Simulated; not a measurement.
Runs of the program on CdO (Monteponite). The structure is cubic, space group Fm-3m (No. 225). The conventional cell has a = 4.699 Å, b = 4.699 Å, c = 4.699 Å, α = 90.00°, β = 90.00°, γ = 90.00°. Around Cd (site symmetry m-3m) lie 6 O at 2.35 Å. O (site symmetry m-3m) has 6 Cd at 2.35 Å as nearest neighbours.

```csv
task,level,potentials or basis,k mesh,cutoff (eV),smearing,atoms under strain,points for each segment of the path,other keys,mesh quality,gap on the mesh (eV),pressure (GPa),V0 of scaled cells (Å³/atom),B0 (GPa)
atomic charges,r2SCAN,SSSP efficiency PAW,6 × 6 × 6,1361,gaussian 0.05 eV,-,-,hamiltonian.xc = r2scan; scf.occupations.method = gaussian; …,not flagged,(a),0.7,-,-
equation of state,B3LYP,built-in PAW small core,5 × 5 × 5,420,methfessel-paxton 0.1 eV,-,-,-,coarse,-,-,13.50,135
equation of state,PBEsol+D3(BJ),built-in PAW,10 × 10 × 10,420,fermi-dirac 0.05 eV,-,-,-,not flagged,-,-,12.61,154
elastic constants,LDA,built-in PAW,8 × 8 × 8,420,fermi-dirac 0.05 eV,relaxed,-,-,not flagged,none,(c),-,-
band structure,SVWN5,built-in PAW,10 × 10 × 10,420,fermi-dirac 0.05 eV,-,14,-,not flagged,none,(b),-,-
```

Alike in all rows: no spin polarisation; cell as given.

Question: Estimate the missing entries.

Answer: (a) 0.11; (b) -6.2; (c) -6.1.

Caveats: some runs use coarse meshes; the PAW data sets come from PBE, with cores solved anew for the run's functional, which leaves a small shift of forces and pressure (some runs); this crystal is a semiconductor, whose small gap the functional closes, so the metal is an error of the method (some runs); the potentials were made for another functional, which shifts forces and pressure (some runs); the cell is more than 3 GPa from zero pressure, which shifts response properties (some runs); elastic constants of metals need much finer meshes, so these are rough (some runs).

A k mesh can miss the band edges, and the runs leave out spin-orbit coupling on Cd.

A gap of «none» marks a metal or a gap under the smearing width.

Runs at the PBE level aren't shown here.

Run times: 5 timed runs behind this (inputs of 2 atoms) needed 1.8 to 83 s of wall time each (median 5.2 s), on 1 to 2 threads of Intel Xeon Platinum 8375C (Ice Lake) or Intel Xeon Platinum 8559C (Emerald Rapids). Among them: SVWN5 band structure, 1.8 s on 2 threads; LDA elastic-constant run, 3.5 s on 2 threads; PBEsol+D3(BJ) equation of state, 5.2 s on 2 threads; B3LYP equation of state, 83 s on one thread. The times give a sense of scale, and aren't a controlled comparison. The hosts were shared, and the program was a development build.
